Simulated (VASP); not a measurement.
# FeNi (Tetrataenite) (P4/mmm) in VASP: reference runs

Aim: a first look at FeNi (Tetrataenite) with PBE, on the cell as given and on a disturbed one.

Program: VASP 6.6.1. These are calculated values, not measurements. Logs are shortened: lines on timing, memory, paths and dates and some standing lists are left out, and cuts for length are marked.

**1. The structure**

The structure is tetragonal, space group P4/mmm (No. 123). Conventional cell: a = 2.533 Å, b = 2.533 Å, c = 3.582 Å, α = 90.00°, β = 90.00°, γ = 90.00°. Around Ni (site symmetry 4/mmm) lie 8 Fe at 2.53 Å and 4 Ni at 2.53 Å. Fe (site symmetry 4/mmm) has 8 Ni at 2.53 Å and 4 Fe at 2.53 Å as nearest neighbours.

**2. Single point, PBE, collinear spin, ferromagnetic start**

Contents of INCAR:

```
SYSTEM = FeNi
ALGO = Normal
EDIFF = 1E-7
ENCUT = 520
GGA = PE
ISIF = 2
ISMEAR = -1
ISPIN = 2
LASPH = .True.
LCHARG = .False.
LMAXMIX = 4
LORBIT = 11
LREAL = .False.
LWAVE = .False.
MAGMOM = 1 3
NBANDS = 20
NELM = 150
PREC = Accurate
SIGMA = 0.05
```

Contents of KPOINTS:

```
k-points
0
Gamma
  10 10 8
  0 0 0
```

Contents of POSCAR:

```
FeNi
1.0
    2.5330000000      0.0000000000      0.0000000000
    0.0000000000      2.5330000000      0.0000000000
    0.0000000000      0.0000000000      3.5820000000
Ni Fe
1 1
Direct
    0.5000000000      0.5000000000      0.5000000000
    0.0000000000      0.0000000000      0.0000000000
```

Potentials or basis: VASP PAW PBE potentials, release 64 (Ni, Fe).

Run with:

```sh
cat potpaw_PBE.64/Ni/POTCAR potpaw_PBE.64/Fe/POTCAR > POTCAR
mpirun -np 1 vasp_std > vasp.out
```

OUTCAR:

```text
SYSTEM = FeNi
   EDIFF = 1E-7
   ENCUT = 520
   GGA = PE
   ISIF = 2
   ISMEAR = -1
   ISPIN = 2
   LASPH = .True.
   LORBIT = 11
   LREAL = .False.
   NELM = 150
   PREC = Accurate

 ion  position               nearest neighbor table
   1  0.500  0.500  0.500-   2 2.53   2 2.53   2 2.53   2 2.53   2 2.53   2 2.53   2 2.53   2 2.53

   2  0.000  0.000  0.000-   1 2.53   1 2.53   1 2.53   1 2.53   1 2.53   1 2.53   1 2.53   1 2.53

  LATTYP: Found a simple tetragonal cell.
 ALAT       =     2.5330000000
 C/A-ratio  =     1.4141334386

  Lattice vectors:

 A1 = (   2.5330000000,   0.0000000000,   0.0000000000)
 A2 = (   0.0000000000,   2.5330000000,   0.0000000000)
 A3 = (   0.0000000000,   0.0000000000,   3.5820000000)

Analysis of symmetry for initial positions (statically):
=====================================================================
 Subroutine PRICEL returns:
 Original cell was already a primitive cell.

 Routine SETGRP: Setting up the symmetry group for a
 simple tetragonal supercell.

 Subroutine GETGRP returns: Found 16 space group operations
 (whereof 16 operations were pure point group operations)
 out of a pool of 16 trial point group operations.

The static configuration has the point symmetry D_4h.

Analysis of symmetry for dynamics (positions and initial velocities):
=====================================================================
 Subroutine PRICEL returns:
 Original cell was already a primitive cell.

 Routine SETGRP: Setting up the symmetry group for a
 simple tetragonal supercell.

 Subroutine GETGRP returns: Found 16 space group operations
 (whereof 16 operations were pure point group operations)
 out of a pool of 16 trial point group operations.

The dynamic configuration has the point symmetry D_4h.

Analysis of structural, dynamic, and magnetic symmetry:
=====================================================================
 Subroutine PRICEL returns:
 Original cell was already a primitive cell.

 Routine SETGRP: Setting up the symmetry group for a
 simple tetragonal supercell.

 Subroutine GETGRP returns: Found 16 space group operations
 (whereof 16 operations were pure point group operations)
 out of a pool of 16 trial point group operations.

The overall configuration has the point symmetry D_4h.

 Subroutine INISYM returns: Found 16 space group operations
 (whereof 16 operations are pure point group operations),
 and found     1 'primitive' translations

----------------------------------------------------------------------------------------

                                     Primitive cell

[... 89 lines left out ...]
   NELM   =    150;   NELMIN=  2; NELMDL= -5     # of ELM steps
   EDIFF  = 0.1E-06   stopping-criterion for ELM
   LREAL  =      F    real-space projection
   EDIFFG = 0.1E-05   stopping-criterion for IOM
   NSW    =      0    number of steps for IOM
   IBRION =     -1    ionic relax: 0-MD 1-quasi-New 2-CG
[... 8 lines left out ...]
   EMIN   =  10.00;   EMAX   =-10.00  energy-range for DOS
   EFERMI =   0.00;   METHOD = LEGACY
   ISMEAR =    -1;   SIGMA  =   0.05  broadening in eV -4-tet -1-fermi 0-gaus
   EFERMI_NEDOS =   21; number of points for ismear=-14 and -15
   IALGO  =     38    algorithm
[... 12 lines left out ...]
   LRPA    =     F    only Hartree local field effects (RPA)
 spin polarized calculation
  energy-cutoff  :      520.00
  volume of cell :       22.98
 maximum number of plane-waves:       634
 NGX is ok and might be reduce to    20
   NGX =  9   NGY =  9   NGZ = 13

 number of electron      17.9999995 magnetization       3.3068526

 Free energy of the ion-electron system (eV)
  ---------------------------------------------------
  ext. energy  EPLUGINS =         0.00000000
  ---------------------------------------------------
  free energy    TOTEN  =       -13.84741958 eV

  energy without entropy =      -13.83845758  energy(sigma->0) =      -13.84293858

 E-fermi :   7.3677     XC(G=0): -12.9876

 val. band max:        7.3613064750   @ k =   0.3000   0.3000   0.2500
 cond. band min:       7.3734562223   @ k =   0.1000   0.1000   0.1250
 fundamental gap:      0.0121497473
 Fermi energy:         7.3677121747

 spin component 1

 k-point     1 :       0.0000    0.0000    0.0000
  band No.  band energies     occupation
      1      -1.3514      1.00000
      2       2.3573      1.00000
      3       3.0091      1.00000
      4       4.8085      1.00000
      5       4.8085      1.00000
      6       4.8324      1.00000
[... 541 lines left out ...]
     19      32.1762      0.00000
     20      33.6875      0.00000

 [... further k-points ...]

 spin component 2

 k-point     1 :       0.0000    0.0000    0.0000
  band No.  band energies     occupation
      1      -1.2696      1.00000
      2       3.5340      1.00000
      3       4.2164      1.00000
      4       6.0528      1.00000
      5       6.0528      1.00000
      6       6.5066      1.00000
[... 541 lines left out ...]
     19      32.4190      0.00000
     20      34.0487      0.00000

 [... further k-points ...]
[... 5 lines left out ...]
  --------------------------------------------------------------------------------------
  -------------------------------------------------------------------------------------
  Total       -0.3779701     -0.3779701     -0.3683451      0.0000000      0.0000000      0.0000000
  in kB      -26.3494804    -26.3494804    -25.6784919      0.0000000      0.0000000      0.0000000
  external PRESSURE =     -26.1258175 kB  Pullay stress =       0.0000000 kB

 VOLUME and BASIS-vectors are now :
 -----------------------------------------------------------------------------
  energy-cutoff  :      520.00
  volume of cell :       22.98
      direct lattice vectors                 reciprocal lattice vectors
     2.533000000  0.000000000  0.000000000     0.394788788  0.000000000  0.000000000
     0.000000000  2.533000000  0.000000000     0.000000000  0.394788788  0.000000000
     0.000000000  0.000000000  3.582000000     0.000000000  0.000000000  0.279173646

 POSITION                                       TOTAL-FORCE (eV/Angst)
 -----------------------------------------------------------------------------------
      1.26650      1.26650      1.79100         0.000000      0.000000      0.000000
      0.00000      0.00000      0.00000         0.000000      0.000000      0.000000
 -----------------------------------------------------------------------------------
    total drift:                               -0.000000      0.000000      0.000000

  FREE ENERGIE OF THE ION-ELECTRON SYSTEM (eV)
  ---------------------------------------------------
  free  energy   TOTEN  =       -13.8474195758 eV

  energy  without entropy=      -13.8384575760  energy(sigma->0) =      -13.84293858

 total charge

# of ion       s       p       d       tot
------------------------------------------
    1        0.507   0.514   8.305   9.325
    2        0.466   0.489   6.170   7.125
--------------------------------------------------
tot          0.973   1.002  14.475  16.450

 magnetization (x)

# of ion       s       p       d       tot
------------------------------------------
    1       -0.028  -0.065   0.730   0.637
    2        0.001  -0.022   2.706   2.685
--------------------------------------------------
tot         -0.027  -0.087   3.437   3.322
```

OSZICAR:

```text
N       E                     dE             d eps       ncg     rms          rms(c)
DAV:   1     0.855043605092E+02    0.85504E+02   -0.84612E+03  9152   0.124E+03
DAV:   2    -0.112087140052E+02   -0.96713E+02   -0.86762E+02  8496   0.217E+02
DAV:   3    -0.158019125303E+02   -0.45932E+01   -0.43924E+01  9440   0.573E+01
DAV:   4    -0.158512436580E+02   -0.49331E-01   -0.49299E-01  9596   0.551E+00
DAV:   5    -0.158524155477E+02   -0.11719E-02   -0.11718E-02  9480   0.842E-01    0.147E+01
DAV:   6    -0.142749331276E+02    0.15775E+01   -0.78820E+00  9328   0.575E+01    0.956E+00
DAV:   7    -0.140957529394E+02    0.17918E+00   -0.19435E+00 10256   0.320E+01    0.791E+00
DAV:   8    -0.139157240492E+02    0.18003E+00   -0.11779E+00 10800   0.261E+01    0.480E+00
DAV:   9    -0.138588339355E+02    0.56890E-01   -0.12148E-01 12640   0.819E+00    0.170E+00
DAV:  10    -0.138475717533E+02    0.11262E-01   -0.10509E-02 13052   0.195E+00    0.480E-01
DAV:  11    -0.138474381059E+02    0.13365E-03   -0.11901E-03 11100   0.406E-01    0.141E-01
DAV:  12    -0.138474247390E+02    0.13367E-04   -0.10802E-04 11320   0.259E-01    0.738E-02
DAV:  13    -0.138474171092E+02    0.76299E-05   -0.22705E-05 13088   0.960E-02    0.292E-02
DAV:  14    -0.138474191226E+02   -0.20135E-05   -0.43050E-06 11952   0.319E-02    0.835E-03
DAV:  15    -0.138474196098E+02   -0.48719E-06   -0.78449E-07 10284   0.154E-02    0.407E-03
DAV:  16    -0.138474195758E+02    0.34007E-07   -0.19380E-07  4704   0.113E-02
   1 F= -.13847420E+02 E0= -.13842939E+02  d E =-.896200E-02  mag=     3.3068
```

stdout:

```text
POSCAR found type information on POSCAR NiFe
 POSCAR found :  2 types and       2 ions
 scaLAPACK will be used
 LDA part: xc-table for (Slater+PW92), standard interpolation
 POSCAR, INCAR and KPOINTS ok, starting setup
 FFT: planning ... GRIDC
 FFT: planning ... GRID_SOFT
 FFT: planning ... GRID
 WAVECAR not read
 entering main loop
```

Run time: 75 s. Hardware: 1 thread of Intel Xeon Platinum 8488C (Sapphire Rapids), shared host; peak memory 0.19 GiB.

What came out:

```
Free energy                                           : -13.8474 eV
Pressure                                              : -2.6 GPa
Band gap on the k mesh                                : none (metal or under the smearing width)
Net moment                                            : 3.31 μB per cell
Site moments                                          : Ni +0.64; Fe +2.69 μB
Valence electrons inside the program's atomic spheres : Ni 9.32; Fe 7.12
```

**3. Single point, PBE, collinear spin, ferromagnetic start (atoms moved at random, drawn with an rms of 0.05 Å)**

Contents of INCAR:

```
  ALGO = Normal
  EDIFF = 1E-7
  ENCUT = 520
  GGA = PE
  ISIF = 2
  ISMEAR = -1
  ISPIN = 2
  LASPH = True
  LCHARG = False
  LMAXMIX = 4
  LORBIT = 11
  LREAL = False
  LWAVE = False
  MAGMOM = 1 3
  NBANDS = 20
  NELM = 100
  PREC = Accurate
  SIGMA = 0.05
```

Contents of KPOINTS:

```
k-points
0
Gamma
  10 10 8
```

Contents of POSCAR:

```
FeNi
1.0
    2.5330000000      0.0000000000      0.0000000000
    0.0000000000      2.5330000000      0.0000000000
    0.0000000000      0.0000000000      3.5820000000
Ni Fe
1 1
Direct
    0.5003430000      0.4891860000      0.5032510000
    0.0034410000     -0.0071130000      0.0119550000
```

Potentials or basis: VASP PAW PBE potentials, release 64 (Ni, Fe).

Run with:

```sh
cat potpaw_PBE.64/Ni/POTCAR potpaw_PBE.64/Fe/POTCAR > POTCAR
mpirun -np 1 vasp_std > vasp.out
```

OUTCAR:

```text
EDIFF = 1E-7
   ENCUT = 520
   GGA = PE
   ISIF = 2
   ISMEAR = -1
   ISPIN = 2
   LASPH = True
   LORBIT = 11
   LREAL = False
   NELM = 100
   PREC = Accurate

 ion  position               nearest neighbor table
   1  0.500  0.489  0.503-   2 2.50   2 2.51   2 2.51   2 2.52   2 2.55   2 2.55   2 2.56   2 2.56

   2  0.003  0.993  0.012-   1 2.50   1 2.51   1 2.51   1 2.52   1 2.55   1 2.55   1 2.56   1 2.56

  LATTYP: Found a simple tetragonal cell.
 ALAT       =     2.5330000000
 C/A-ratio  =     1.4141334386

  Lattice vectors:

 A1 = (   2.5330000000,   0.0000000000,   0.0000000000)
 A2 = (   0.0000000000,   2.5330000000,   0.0000000000)
 A3 = (   0.0000000000,   0.0000000000,   3.5820000000)

Analysis of symmetry for initial positions (statically):
=====================================================================
 Subroutine PRICEL returns:
 Original cell was already a primitive cell.

 Routine SETGRP: Setting up the symmetry group for a
 simple tetragonal supercell.

 Subroutine GETGRP returns: Found  1 space group operations
[... 743 lines left out ...]

 k-point     1 :       0.0000    0.0000    0.0000
  band No.  band energies     occupation
      1      -1.2693      1.00000
      2       3.5326      1.00000
      3       4.2133      1.00000
      4       6.0512      1.00000
      5       6.0516      1.00000
      6       6.5079      1.00000
[... 541 lines left out ...]
     19      32.5119      0.00000
     20      33.5929      0.00000

 [... further k-points ...]
[... 5 lines left out ...]
  --------------------------------------------------------------------------------------
  -------------------------------------------------------------------------------------
  Total       -0.3639375     -0.3644995     -0.3519778      0.0003631      0.0059895      0.0051180
  in kB      -25.3712224    -25.4104006    -24.5374741      0.0253096      0.4175500      0.3567931
  external PRESSURE =     -25.1063657 kB  Pullay stress =       0.0000000 kB

 VOLUME and BASIS-vectors are now :
 -----------------------------------------------------------------------------
  energy-cutoff  :      520.00
  volume of cell :       22.98
      direct lattice vectors                 reciprocal lattice vectors
     2.533000000  0.000000000  0.000000000     0.394788788  0.000000000  0.000000000
     0.000000000  2.533000000  0.000000000     0.000000000  0.394788788  0.000000000
     0.000000000  0.000000000  3.582000000     0.000000000  0.000000000  0.279173646

 POSITION                                       TOTAL-FORCE (eV/Angst)
 -----------------------------------------------------------------------------------
      1.26737      1.23911      1.80265         0.031699      0.038038      0.253057
      0.00872      2.51498      0.04282        -0.031699     -0.038038     -0.253057
 -----------------------------------------------------------------------------------
    total drift:                                0.000087     -0.000112     -0.000719

  FREE ENERGIE OF THE ION-ELECTRON SYSTEM (eV)
  ---------------------------------------------------
  free  energy   TOTEN  =       -13.8431734291 eV

  energy  without entropy=      -13.8341982654  energy(sigma->0) =      -13.83868585

 total charge

# of ion       s       p       d       tot
------------------------------------------
    1        0.507   0.514   8.305   9.326
    2        0.466   0.489   6.171   7.126
--------------------------------------------------
tot          0.973   1.003  14.476  16.452

 magnetization (x)

# of ion       s       p       d       tot
------------------------------------------
    1       -0.028  -0.065   0.730   0.637
    2        0.001  -0.022   2.705   2.684
--------------------------------------------------
tot         -0.027  -0.087   3.436   3.321
```

OSZICAR:

```text
N       E                     dE             d eps       ncg     rms          rms(c)
DAV:   1     0.846807214637E+02    0.84681E+02   -0.81309E+03 35444   0.120E+03
DAV:   2    -0.113418737253E+02   -0.96023E+02   -0.86331E+02 32688   0.216E+02
DAV:   3    -0.157985221097E+02   -0.44566E+01   -0.42674E+01 36372   0.565E+01
DAV:   4    -0.158457152958E+02   -0.47193E-01   -0.47162E-01 36372   0.537E+00
DAV:   5    -0.158468350629E+02   -0.11198E-02   -0.11197E-02 35992   0.821E-01    0.147E+01
DAV:   6    -0.142707518751E+02    0.15761E+01   -0.78807E+00 35848   0.575E+01    0.956E+00
DAV:   7    -0.140962316844E+02    0.17452E+00   -0.19613E+00 39168   0.323E+01    0.798E+00
DAV:   8    -0.139106662343E+02    0.18557E+00   -0.11887E+00 41524   0.263E+01    0.479E+00
DAV:   9    -0.138545986411E+02    0.56068E-01   -0.11952E-01 48896   0.818E+00    0.170E+00
DAV:  10    -0.138433351784E+02    0.11263E-01   -0.10635E-02 50700   0.197E+00    0.481E-01
DAV:  11    -0.138431927243E+02    0.14245E-03   -0.11917E-03 43024   0.407E-01    0.141E-01
DAV:  12    -0.138431786559E+02    0.14068E-04   -0.11045E-04 43612   0.262E-01    0.741E-02
DAV:  13    -0.138431710478E+02    0.76082E-05   -0.23032E-05 50392   0.970E-02    0.293E-02
DAV:  14    -0.138431729699E+02   -0.19221E-05   -0.42776E-06 46340   0.315E-02    0.828E-03
DAV:  15    -0.138431734671E+02   -0.49721E-06   -0.78966E-07 39084   0.154E-02    0.403E-03
DAV:  16    -0.138431734291E+02    0.37969E-07   -0.18991E-07 17868   0.113E-02
   1 F= -.13843173E+02 E0= -.13838686E+02  d E =-.897516E-02  mag=     3.3061
```

stdout:

```text
POSCAR found type information on POSCAR NiFe
 POSCAR found :  2 types and       2 ions
 scaLAPACK will be used
 LDA part: xc-table for (Slater+PW92), standard interpolation
 POSCAR, INCAR and KPOINTS ok, starting setup
 FFT: planning ... GRIDC
 FFT: planning ... GRID_SOFT
 FFT: planning ... GRID
 WAVECAR not read
 entering main loop
```

It took 3.9 min on 1 thread of Intel Xeon Platinum 8488C (Sapphire Rapids), shared host; peak memory 0.38 GiB.

Results:

```yaml
Free_energy: -13.8432 eV
Pressure: -2.5 GPa
Largest_force: 0.258 eV/Å
Band_gap_on_the_k_mesh: none (metal or under the smearing width)
Net_moment: 3.31 μB per cell
Site_moments: Ni +0.64; Fe +2.68 μB
Valence_electrons_inside_the_program's_atomic_spheres: Ni 9.33; Fe 7.13
```

Forces in eV/Å, atoms in the order of the input:
```
Ni   0.032  0.038  0.253
Fe  -0.032 -0.038 -0.253
```

Levels at points of the mesh, in eV from the Fermi level:
Spin up:
```tsv
k point	band 9	band 10	band 11	band 12	band 13	band 14
(0.00, 0.00, 0.00)	-0.73	-0.51	-0.51	2.38	9.05	14.31
(0.50, 0.00, 0.00)	-1.50	-1.42	0.66	1.18	11.20	11.26
(0.00, 0.50, 0.00)	-1.51	-1.42	0.66	1.18	11.20	11.27
(0.50, 0.50, 0.00)	-0.51	-0.24	2.41	2.41	8.85	9.25
(0.00, 0.00, 0.50)	-1.60	-1.60	-1.21	-1.01	18.47	18.47
(0.50, 0.00, 0.50)	-0.68	-0.66	-0.30	-0.24	5.46	5.95
(0.00, 0.50, 0.50)	-0.68	-0.66	-0.30	-0.24	5.46	5.95
(0.50, 0.50, 0.50)	-0.73	-0.24	7.49	7.50	7.71	7.71
```
Spin down:
```csv
k point,band 6,band 7,band 8,band 9,band 10,band 11
"(0.00, 0.00, 0.00)",-0.86,-0.47,0.37,1.62,1.62,2.04
"(0.50, 0.00, 0.00)",-1.18,-0.89,-0.74,0.83,1.19,1.47
"(0.00, 0.50, 0.00)",-1.18,-0.89,-0.74,0.83,1.19,1.47
"(0.50, 0.50, 0.00)",0.66,1.37,1.37,1.71,2.35,2.47
"(0.00, 0.00, 0.50)",-0.94,-0.94,-0.41,0.32,0.85,0.85
"(0.50, 0.00, 0.50)",-0.53,-0.32,-0.17,0.54,1.44,1.58
"(0.00, 0.50, 0.50)",-0.53,-0.32,-0.17,0.54,1.44,1.58
"(0.50, 0.50, 0.50)",-1.49,-0.73,0.36,1.22,2.35,8.05
```
